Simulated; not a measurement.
The system is GaAs.

```xyz
4
Lattice="3.9936 0.0000 0.0000 -1.9968 3.4586 0.0000 0.0000 0.0000 6.5861" Properties=species:S:1:pos:R:3 pbc="T T T"
As    1.9968    1.1529    5.7564
As    0.0000    2.3057    2.4633
Ga    1.9968    1.1529    3.2929
Ga    0.0000    2.3057    6.5860
```

Measurements of this composition are mostly on another form, of space group No. 216.

- Program: an electronic-structure code
- Task: relaxation of cell and atoms
- Functional: BLYP
- Potentials or basis: built-in PAW
- Cutoff: 420 eV (not typed: the program's choice for these potentials)
- k mesh: 8 × 8 × 4
- Occupations: fermi-dirac, width 0.05 eV
- Spin: no spin polarisation

At the start: volume 22.74 Å³/atom.

Question: How do energy, volume and symmetry change on relaxing?

Answer: It ends after 5 steps and the volume is 25.16 Å³/atom (+10.6 %); space group P6_3mc (No. 186, to 0.05 Å).

The path:
| step | energy change (eV) | largest force (eV/Å) | volume (Å³) |
| --- | --- | --- | --- |
| 1 | 0.0000 | 0.0222 | 90.97 |
| 2 | -0.1629 | 0.0071 | 98.29 |
| 3 | -0.1712 | 0.0049 | 100.27 |
| 4 | -0.1713 | 0.0073 | 100.63 |
| 5 | -0.1734 | 0.0075 | 100.63 |

Final structure:
```
CELL_PARAMETERS angstrom
4.12962 0.00000 0.00000
-2.06481 3.57635 0.00000
0.00000 0.00000 6.81391
ATOMIC_POSITIONS crystal
As 0.66667 0.33333 0.87392
As 0.33333 0.66667 0.37392
Ga 0.66667 0.33333 0.50008
Ga 0.33333 0.66667 0.00008
```

Caveat: the plane-wave basis is chosen anew once the cell has moved, so the energies of steps on either side of that aren't comparable; the PAW data sets come from PBE, with cores solved anew for the run's functional, which leaves a small shift of forces and pressure.

Timing: the BLYP cell relaxation behind this (4 atoms in its input) took 34 s of wall time on 2 threads of Intel Xeon at 2.5 GHz (Skylake/Cascade Lake), with a peak memory of 0.43 GiB. Launch command: `dft run input.yaml --threads 2 --pin off --max-ram 5632MiB --backend cpu --events-out ev --progress --plain --runs-dir out`. The host was shared, and the program was a development build.
